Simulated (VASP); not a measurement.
**GeSe under changes of volume**

One of the cells (22.594 Å³/atom); the others are scaled copies at fixed shape and fractional positions:

```xyz
2
Lattice="0.0000 2.8271 2.8271 2.8271 0.0000 2.8271 2.8271 2.8271 0.0000" Properties=species:S:1:pos:R:3 pbc="T T T"
Se    2.8271    2.8271    2.8271
Ge    0.0000    0.0000    0.0000
```

Measurements of this composition are mostly on another form, of space group No. 62.

- Program: VASP 6.6.1
- Functional: PBE
- Potentials or basis: VASP PAW PBE potentials, release 64 (Se, Ge_d)
- Cutoff: 520 eV
- k mesh: 8 × 8 × 8
- Occupations: fermi-dirac, width 0.05 eV
- Spin: no spin polarisation

```tsv
volume (Å³/atom)	energy over the lowest point (meV/atom)	pressure (GPa)	gap on the mesh (eV)
20.822	?	?	?
21.265	18.65	4.4	0.28
21.708	8.61	2.9	0.21
22.594	0.00	0.3	0.07
23.037	0.62	-0.8	0.01
23.481	4.07	-1.8	0.05
```

**Question.** What does the run at 20.822 Å³/atom give?

**Answer.** Energy over the lowest point 33.09 meV/atom; pressure 6.1 GPa; gap on the mesh 0.36 eV.

Worked out: A Birch-Murnaghan fit of order 3 (a polynomial in V^(-2/3)) to the other rows has its minimum at 22.72 Å³/atom with B0 = V·E''(V) = 57 GPa and B' = 4.8. It gives 33.14 meV/atom at 20.822 Å³/atom, against the run's 33.09, and -dE/dV = 6.1 GPa, against 6.1.

Energies are extrapolated to zero smearing.

A mesh can miss the band edges. Spin-orbit coupling on Ge, Se is left out.

Run times: 6 timed runs behind this (PBE equation of state; inputs of 2 atoms) took 21 to 27 s of wall time each (median 22 s), on one MPI rank of Intel Xeon Platinum 8488C (Sapphire Rapids). Launch command: `mpirun -np 1 vasp_std > vasp.out`. The hosts were shared with other jobs, which can slow a run.
